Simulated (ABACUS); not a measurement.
Runs of ABACUS 3.10.1 on SiC (Moissanite 3C). Symmetry: F-43m, No. 216, cubic system. The conventional cell has a = 4.358 Å, b = 4.358 Å, c = 4.358 Å, α = 90.00°, β = 90.00°, γ = 90.00°. Si (site symmetry -43m) is surrounded by 4 C at 1.89 Å. C (site symmetry -43m) has 4 Si at 1.89 Å as nearest neighbours. 

```csv
task,level,potentials or basis,cell,k mesh,cutoff (eV),SCF threshold on the density,eigensolver,symmetry key,optimiser,force threshold,gap on the mesh (eV),pressure (GPa),relaxed volume (Å³/atom)
relaxation of cell and atoms,BLYP,"SPMS ONCV 1.0 PBE, DZP LCAO (the cutoffs set its grid)",relaxed,9 × 9 × 9,1361,1e-07,genelpa,1,ASE BFGS,0.03 eV/Å,(b),0.0,11.07
relaxation of cell and atoms,PBE,"PseudoDojo NC SR 0.4.1 PBE standard, DZP LCAO (the cutoffs set its grid)",relaxed,9 × 9 × 9,1361,1e-07,genelpa,1,cg,0.02 eV/Å,-,0.0,10.70
single point,SCAN,"SG15 ONCV 1.2 PBE, DZP LCAO (the cutoffs set its grid)",as given,7 × 7 × 7,1361,1e-07,genelpa,1,-,-,1.94,5.7,-
relaxation of cell and atoms,r2SCAN,"SG15 ONCV 1.2 PBE, DZP LCAO (the cutoffs set its grid)",relaxed,7 × 7 × 7,1361,1e-07,genelpa,1,cg,0.02 eV/Å,-,0.0,10.63
single point,LDA,"PseudoDojo NC SR 0.4.1 LDA stringent, DZP LCAO (the cutoffs set its grid)",as given,9 × 9 × 9,1361,1e-07,genelpa,1,-,-,(a),(c),-
relaxation of cell and atoms,AM05,"PseudoDojo NC SR 0.4.1 PBEsol standard, plane waves",relaxed,8 × 8 × 8,1116,1e-08,dav,1,cg,0.01 eV/Å,1.22,0.0,10.31
relaxation of cell and atoms,SOGGA,"PseudoDojo NC SR 0.4 PBEsol stringent, plane waves",relaxed,8 × 8 × 8,1116,1e-08,dav,1,cg,0.02 eV/Å,1.13,0.0,(d)
single point,BLYP,"SPMS ONCV 1.0 PBE, DZP LCAO (the cutoffs set its grid)",as given,9 × 9 × 9,1361,1e-07,scalapack_gvx,1,-,-,1.85,14.2,-
single point,LDA-PW92,"PseudoDojo NC SR 0.4.1 LDA stringent, plane waves",as given,8 × 8 × 8,1116,1e-08,dav,1,-,-,1.33,-5.0,-
single point,PBE,"PseudoDojo NC SR 0.4.1 PBE standard, plane waves",as given,10 × 10 × 10,1116,1e-08,dav,1,-,-,1.36,3.2,-
```

Alike in all rows: no spin polarisation; smearing fermi-dirac 0.05 eV.

Estimate the missing entries.

(a) 1.48; (b) 1.87; (c) -0.9; (d) 10.27.

Caveats: the atomic orbitals were generated for these runs and aren't a published set (some runs); the potentials were made for another functional, which shifts forces and pressure (some runs); the basis of atomic orbitals isn't converged, which shifts pressures, moduli and gaps (some runs); an odd mesh through Γ misses points on the zone boundary, where band edges often lie (some runs).

Not every run made on this cell is shown here.

Run times: 10 timed runs behind this (inputs of 2 atoms) needed 2.3 to 22 s of wall time each (median 5.1 s), on 4 MPI ranks of various AMD EPYC and Intel Xeon processors. For example: LDA-PW92 band structure, 2.3 s; LDA band structure, 3.3 s; AM05 cell relaxation, 4.1 s; PBE cell relaxation, 6.1 s; SCAN band structure, 11 s; r2SCAN cell relaxation, 22 s. Launch command of the longest: `OMP_NUM_THREADS=1 mpirun -np 4 abacus > log`. Each time covers all that its run computed. The hosts were shared with other jobs, which can slow a run.
